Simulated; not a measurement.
All numbers below come from DFT PBE, scalar-relativistic, plane waves, PAW. All cells share a 420 eV cutoff and Γ-centred k meshes spaced at most about 0.3 Å⁻¹ (about 0.25 or finer for metals, 2π included). No spin polarisation.

Each guess is relaxed in cell and atoms at zero pressure, on a coarse mesh first where it starts far from rest and then on a converged one. The steps can't lower the symmetry of the start, but it can rise. Energies are static (0 K, no zero-point motion).

This guess for LaIr₂ isn't its lowest structure:

```xyz
3
Lattice="0.0000 2.9739 2.9739 2.9739 0.0000 2.9739 2.9739 2.9739 0.0000" Properties=species:S:1:pos:R:3 pbc="T T T"
La    0.0000    0.0000    0.0000
Ir    1.4870    1.4870    1.4870
Ir    4.4609    4.4609    4.4609
```

Problem. Where does the relaxation end?

Solution. Fm-3m at 17.5 Å³/atom → Fm-3m (fluorite type) at 22.9 Å³/atom. Conventional cell: a = 6.505 Å. La is surrounded by 8 Ir at 2.82 Å; around Ir lie 4 La at 2.82 Å and 6 Ir at 3.25 Å.

```
CELL_PARAMETERS angstrom
0.00000 3.25242 3.25242
3.25242 0.00000 3.25242
3.25242 3.25242 0.00000
ATOMIC_POSITIONS crystal
La 0.00000 0.00000 0.00000
Ir 0.25000 0.25000 0.25000
Ir 0.75000 0.75000 0.75000
```

Problem. Compare it with the lowest LaIr₂ structure at this level.

Solution. It lies 1.33 eV/atom above the lowest of the 3 forms computed, a structure that the Crystallography Open Database (COD) lists, of the cubic Laves (C15) type. Space group Fd-3m (No. 227), cubic, a = 7.739 Å. La is surrounded by 12 Ir at 3.21 Å and 4 La at 3.35 Å; Ir is surrounded by 6 Ir at 2.74 Å and 6 La at 3.21 Å. That form has 19.3 Å³/atom and no gap on its mesh, nor has the guess's end. Counting all near atoms (those within 1.25 times the shortest distance at each site; a plus sign parts nearer from farther groups), the guess's end has La 8, Ir 4+6 and the lowest form has La 16, Ir 6+6.

These runs have no spin–orbit coupling, which can matter for Ir. Some candidate types were left out of the draw beforehand, so a known form may be missing.
